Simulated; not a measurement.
ScAl:

```
Sc Al
1.0
     3.37035    0.00000    0.00000
     0.00000    3.37035    0.00000
     0.00000    0.00000    3.37035
Sc Al
1 1
Direct
  0.50000 0.50000 0.50000
  0.00000 0.00000 0.00000
```

The cell comes from a database or a generator and needn't be the stable form of this composition.

```yaml
Program: an electronic-structure code
Task: relaxation of cell and atoms
Functional: revPBE
Potentials_or_basis: built-in PAW
Cutoff: "420 eV (not typed: the program's choice for these potentials)"
k_mesh: 8 × 8 × 8
Occupations: fermi-dirac, width 0.05 eV
Spin: no spin polarisation
```

At the start: volume 19.14 Å³/atom.

How do energy, volume and symmetry change on relaxing?

It ends after 5 steps and the volume is 19.69 Å³/atom (+2.8 %); space group Pm-3m (No. 221, to 0.05 Å).

Step by step:
```tsv
step	energy change (eV)	largest force (eV/Å)	volume (Å³)
1	0.0000	0.0000	38.28
2	-0.0035	0.0000	40.13
3	-0.0069	0.0000	39.41
4	-0.0069	0.0000	39.37
5	-0.0073	0.0000	39.37
```

Final structure:
```cif
data_structure
_symmetry_space_group_name_H-M 'P 1'
_symmetry_Int_Tables_number 1
_cell_length_a 3.4020
_cell_length_b 3.4020
_cell_length_c 3.4020
_cell_angle_alpha 90.000
_cell_angle_beta 90.000
_cell_angle_gamma 90.000
_cell_volume 39.37
loop_
_atom_site_label
_atom_site_type_symbol
_atom_site_fract_x
_atom_site_fract_y
_atom_site_fract_z
_atom_site_occupancy
Sc1 Sc 0.50000 0.50000 0.50000 1
Al1 Al 0.00000 0.00000 0.00000 1
```

Caveat: the plane-wave basis is chosen anew once the cell has moved, so the energies of steps on either side of that aren't comparable; the PAW data sets come from PBE, with cores solved anew for the run's functional, which leaves a small shift of forces and pressure.

The revPBE cell relaxation behind this (2 atoms in its input) needed 3.9 s of wall time on 2 threads of Arm Neoverse V1, with a peak memory of 0.31 GiB. Launch command: `dft run input.yaml --threads 2 --pin off --max-ram 5632MiB --backend cpu --events-out ev --progress --plain --runs-dir out`. The host was shared, so the time is rough. The program was a development build.
